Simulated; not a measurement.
# A run on HfS that went wrong

The input below was meant for crystalline HfS, with PBE, plane waves and PAW.

```yaml
crystal:
  lattice:
    - [3.3851959966, 0.0, 0.0]
    - [-1.6925979983, 2.9316657298, 0.0]
    - [0.0, 0.0, 3.42923596]
  atoms:
    - { symbol: Hf, position: [0.0, 0.0, 0.0] }
    - { symbol: S, position: [0.6666666667, 0.3333333333, 0.5] }
basis:
  ecutwfc: 130
kpoints:
  mp_grid: { grid: [12, 12, 12] }
hamiltonian:
  xc: pbe
scf:
  occupations: { method: gaussian, width: 0.1 }
  max_iter: 90
output:
  forces: true
  stress: true
  eigenvalues: true
```

Command:

```bash
dft run input.yaml --threads 1 --pin off --max-ram 2560MiB --backend cpu --events-out ev --progress --plain --runs-dir out
```

From the log (HF is the Harris–Foulkes energy, dr2 the density residual in eV):

```text
Pseudopotential: S, paw, valence charge 6, recommended cutoff 420 eV (normal)
Crystal: 2 atoms, lattice volume = 34.033 Å³
Basis set: ecut = 130 eV, 109 PW (Γ), exchange–correlation on 30×30×30 points (8 copies of the dense FFT grid, shifted against one another)
Bands: 20, of which v1, the nominal top of the filled ones, is band 16 counted from 1 (15 counted from 0)
Symmetry: 12 space group operations
Space group: P-6m2 (ITA 187), of the structure as read, at distance tolerance 3.2e-5 Å
k-points: 133 of 1728 (time reversal used)
Initial density: superposition of atomic densities, corrected by the library's trained network
SCF iter   1: HF=-16572.722390 eV  Δρ=2.90e-1  dr2=1.87e1
SCF iter   2: HF=-16555.405140 eV  Δρ=1.40e-1  dr2=4.21e0
SCF iter   3: HF=-16551.208956 eV  Δρ=1.42e-2  dr2=3.71e-2
SCF iter   4: HF=-16551.225963 eV  Δρ=4.19e-3  dr2=5.22e-3
SCF iter   5: HF=-16551.222569 eV  Δρ=5.29e-4  dr2=1.19e-4
SCF iter   6: HF=-16551.222510 eV  Δρ=8.81e-5  dr2=2.41e-6
SCF iter   7: HF=-16551.220711 eV  Δρ=3.82e-5  dr2=6.38e-7
SCF iter   8: F=-16551.220711 eV  HF=-16551.220711 eV  Δρ=6.80e-6  dr2=1.51e-8
SCF 1 converged in 8 iterations: F = -16551.220711 eV  dr2 = 1.51e-8
SCF converged after 8 iterations
Free energy (F): -16551.220711 eV
E sigma→0 (E₀):  -16551.219841 eV
Entropy (-TS):   -0.001740 eV (-0.870 meV/atom)
Fermi energy:    18.026612 eV
--- Forces (eV/Å), atoms counted from 1 ---
  atom   1  Hf     0.00000000     0.00000000     0.00000000
  atom   2  S     -0.00000000     0.00000000     0.00000000
--- Stress (GPa, compression-positive) ---
      -26.814178       0.000000      -0.000000
        0.000000     -26.814178      -0.000000
       -0.000000      -0.000000     -10.415549
  P = ⅓ Tr σ = -21.3480 GPa (-213.480 kbar)
```

**Question.** The run converged, but its numbers aren't those of the intended crystal and state. Why?

**Answer.** The fault is a cutoff far under the potentials' need. The plane waves can't represent the pseudo-wavefunctions. The cure is the recommended cutoff.

Fix (which also takes the iteration limit of the reference run):

```diff
 basis:
-  ecutwfc: 130
+  ecutwfc: 420
 scf:
-  max_iter: 90
```

With the mended input the run converges and gives a pressure of 2.25 GPa, no gap. The faulty run's energy lay 37.60 eV per atom higher.

The mended run took 9.3 s on 1 thread of Intel(R) Xeon(R) Processor @ 2.70GHz (shared host), peak memory 0.42 GiB.